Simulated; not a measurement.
## CsLiWO4 (I-4), zone-centre modes

Method: DFT PBE, scalar-relativistic, plane waves, PAW. The runs took a 420 eV cutoff, a Γ-centred 6×6×6 mesh and Gaussian smearing (0.05 eV). Spin–orbit coupling is left out, which can shift energies with elements as heavy as these. No spin polarisation.

The starting cell (relaxed at this level; it needn't be the usual structure):

```
Cs Li W O
1.0
    -2.99484    2.99484    4.20231
     2.99484   -2.99484    4.20231
     2.99484    2.99484   -4.20231
Cs Li W O
1 1 1 4
Direct
  0.00000 0.00000 0.00000
  0.75000 0.25000 0.50000
  0.50000 0.50000 0.00000
  0.61404 0.43800 0.29754
  0.14046 0.31651 0.70246
  0.56200 0.85954 0.17604
  0.68349 0.38596 0.82396
```

Harmonic modes by finite displacements of 0.02 Å, without the LO–TO term.

(1) At this geometry, is the structure stable against these modes?

(2) List the wavenumbers in cm⁻¹.

Answers

(1) Yes: no mode is imaginary beyond 10 cm⁻¹, and only the three translations lie near zero.

(2) 0, 0, 0, 38, 38, 47, 59, 59, 110, 303, 306, 307, 307, 317, 407, 418, 418, 821, 824, 824, 939.

Cost: 1 run of about 16 core-minutes, on Arm Neoverse N1 (shared hosts).